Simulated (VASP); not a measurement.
The numbers below are computed, except where a source is named.
# Does it matter? Delay and inner steps in self-consistent run

In 97 series on 79 materials only this choice changed; each option is compared with the first row's run of the same material. Wanted: energy within 2 meV/atom; in other series: stress within 0.2 GPa; in other series: energy within 2 meV/atom; forces within 0.01 eV/Å and others.

| Delay and inner steps | Runs | Within half of the tolerance | Further off | No result | Median time against the first row |
|---|---|---|---|---|---|
| defaults | 97 | 97 | 0 | 0 | 1 |
| NELMDL=-8 | 97 | 96 | 1 | 0 | 1.11 |
| NELMDL=-12 | 97 | 96 | 1 | 0 | 1.23 |
| NRMM=2 | 97 | 93 | 4 | 0 | 1.00 |
| NRMM=6 | 97 | 97 | 0 | 0 | 1.01 |
| WEIMIN=0.001 | 97 | 96 | 1 | 0 | 0.99 |
| NELMDL=-2 | 96 | 85 | 11 | 0 | 1.00 |

Times are compared on one kind of processor with the same number of cores, for runs of at least five seconds.

Among the options that agree in at least nine runs of ten, no other saves much time.

Materials: AgBr, AgI, AlAs, AlN, BAs, BN, BP, Ba, BaS, BaTiO₃, BaZrO₃, BeS, BeSe, BeTe, Bi₂Se₃, C, CaSe, CdI₂, CdS, CdSe, CoSi, Cs, CsI, Cu, CuI, Cu₂, GaN, GaP, GeH₄, GeS, Hf, HfO₂, HfS₂, In, InP, K, KCl, KI, KMgF₃, K₂S, LiCl, Lu, Mg, MgF₂, MgI₂, MgO, MgS, MgSe, MgTe, Mg₃Sb₂, MoSe₂, MoS₂, NaCl, Na₂S, Pb, PbO, PbSe, PbTe, Pt, RbBr and 19 more.

Timing: 97 timed runs behind this took 3.5 min to 2.7 h of wall time each (median 21 min), on 1 to 8 MPI ranks of various AMD EPYC and Intel Xeon processors. Launch command of the longest: `mpirun -np 1 vasp_std > vasp.out`. The hosts were shared with other jobs, which can slow a run.
